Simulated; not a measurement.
AlP: band structure with PBE

**What was measured.**

From a printed reference work, data compilation, for a bulk crystal of AlP at 4.2 K: band gap 2.505 eV (indirect).

AlP:

```
P Al
1.0
     0.00000    2.72550    2.72550
     2.72550    0.00000    2.72550
     2.72550    2.72550    0.00000
P Al
1 1
Direct
  0.75000 0.75000 0.75000
  0.00000 0.00000 0.00000
```

```yaml
Program: an electronic-structure code
Task: band structure
Functional: PBE
Potentials_or_basis: built-in PAW
Cutoff: "420 eV (not typed: the program's choice for these potentials)"
k_mesh: 8 × 8 × 8
Occupations: fermi-dirac, width 0.05 eV
Spin: no spin polarisation
Path: "[[\"G\", \"X\", \"W\", \"K\", \"G\", \"L\", \"U\", \"W\", \"L\", \"K\"], [\"U\", \"X\"]]"
Points_for_each_segment_of_the_path: 14
```

- Pressure: 2.7 GPa
- Band gap on the k mesh: 1.57 eV, indirect (least direct gap 3.35 eV)
- Band gap along the path: 1.57 eV, indirect (least direct gap 3.35 eV)

Levels at the corners of the path, in eV from the valence-band top:
```csv
point,band 1,band 2,band 3,band 4,band 5,band 6,band 7,band 8
Γ,-11.53,0.00,0.00,0.00,3.35,4.57,4.57,4.57
X,-9.17,-5.32,-2.11,-2.11,1.57,2.47,11.11,11.11
W,-9.12,-4.93,-3.19,-2.82,4.32,5.96,6.14,6.40
K,-9.20,-5.03,-3.43,-1.74,2.43,5.12,8.47,8.75
Γ,-11.53,0.00,0.00,0.00,3.35,4.57,4.57,4.57
L,-9.84,-5.54,-0.76,-0.76,2.84,4.82,4.82,8.29
U,-9.20,-5.03,-3.43,-1.74,2.43,5.12,8.47,8.75
W,-9.12,-4.93,-3.19,-2.82,4.32,5.96,6.14,6.40
L,-9.84,-5.54,-0.76,-0.76,2.84,4.82,4.82,8.29
K,-9.20,-5.03,-3.43,-1.74,2.43,5.12,8.47,8.75
U,-9.20,-5.03,-3.43,-1.74,2.43,5.12,8.47,8.75
X,-9.17,-5.32,-2.11,-2.11,1.57,2.47,11.11,11.11
```

It took 0.65 s on 2 threads of AMD EPYC 9R45 96-Core Processor (Zen 5), with other jobs on the host, peak memory 0.37 GiB.

Measured gap of AlP: 2.505 eV (indirect; 4.2 K; a printed reference work, data compilation). This calculation gives 1.57 eV (-0.93 eV). The value is that of PBE, without temperature or zero-point motion. Semilocal functionals fall short of measured gaps as a rule.
